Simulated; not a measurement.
Runs of the program on CuTe. It takes space group Pmmn (No. 59, orthorhombic). The conventional cell has a = 3.155 Å, b = 4.092 Å, c = 6.956 Å, α = 90.00°, β = 90.00°, γ = 90.00°. Te (site symmetry mm2) has 4 Cu at 2.60 to 2.76 Å as nearest neighbours. Around Cu (site symmetry mm2) lie 4 Te at 2.60 to 2.76 Å and 4 Cu at 2.67 Å.

| U | gap on the mesh (eV) | pressure (GPa) | largest force (eV/Å) |
| --- | --- | --- | --- |
| Cu d U = 4 eV | none | -2.1 | 0.14 |
| Cu d U = 3 eV | none | -2.3 | (b) |
| Cu d U = 8 eV | none | (a) | 0.12 |
| Cu d U = 1 eV | none | -2.6 | 0.25 |
| Cu d U = 6 eV | none | -1.7 | (c) |

Alike in all rows: task projected density of states; level PBEsol+U; potentials or basis built-in PAW; no spin polarisation; cell as given; k mesh 8 × 7 × 4; cutoff (eV) 420; smearing fermi-dirac 0.05 eV.

Question: Estimate the missing entries.

Answer: (a) -1.3; (b) 0.18; (c) 0.13.

Caveats: this functional lacks dispersion, which binds the layers, so the pressure and a relaxed spacing across them are unreliable; U without spin polarisation on a metal has little footing; the PAW data sets come from PBE, with cores solved anew for the run's functional, which leaves a small shift of forces and pressure; the U is typed as a test and isn't derived for this compound; the density of states is complete only up to the lowest level of the last band computed.

A k mesh can miss the band edges, and the runs leave out spin-orbit coupling on Te.

A gap of «none» marks a metal or a gap under the smearing width.

Run times: 5 timed runs behind this (inputs of 4 atoms) took 11 to 13 s of wall time each (median 12 s), on 2 threads of Intel Xeon 6975P-C (Granite Rapids). Launch command: `dft run input.yaml --threads 2 --pin off --max-ram 5632MiB --backend cpu --events-out ev --progress --plain --runs-dir out`. The hosts were shared, and the program was a development build.
